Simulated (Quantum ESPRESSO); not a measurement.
The system is TaRu.

```
CELL_PARAMETERS angstrom
3.18700 0.00000 0.00000
0.00000 3.18700 0.00000
0.00000 0.00000 3.18700
ATOMIC_POSITIONS crystal
Ta 0.50000 0.50000 0.50000
Ru 0.00000 0.00000 0.00000
```

| Quantity | Value |
| --- | --- |
| Program | Quantum ESPRESSO 7.5 |
| Task | phonons |
| Functional | PBEsol |
| Potentials or basis | PseudoDojo 0.4.1 SR PBEsol standard |
| Cutoff | 1143 eV |
| Density cutoff | 4572 eV |
| k mesh | 7 × 7 × 7 |
| Occupations | cold, width 0.2 eV |
| Spin | no spin polarisation |
| Target pressure | 2 GPa |
| Mixing beta | 0.5 |
| Most SCF iterations | 120 |
| SCF threshold | 4e-10 Ry |

The cell and the atoms were relaxed first at 2 GPa, to 15.34 Å³/atom (a = 3.131 Å, b = 3.131 Å, c = 3.131 Å, α = 90.00°, β = 90.00°, γ = 90.00°), and the response was taken there.

Q: Which optical modes does the crystal have at the zone centre, and which show in infrared and Raman spectra?

A: The optical modes are T1u. Infrared active: T1u. None is Raman active.

Optical modes at Γ, degenerate ones joined:
```csv
cm⁻¹,components,symmetry,active in
154,3,T1u,IR
```

Caveat: the mesh is thin for the phonons of a metal.

The PBEsol phonon run behind this needed 2.7 min (wall time) on one thread of Intel Xeon 6975P-C (Granite Rapids). The host was shared, so the time is rough.
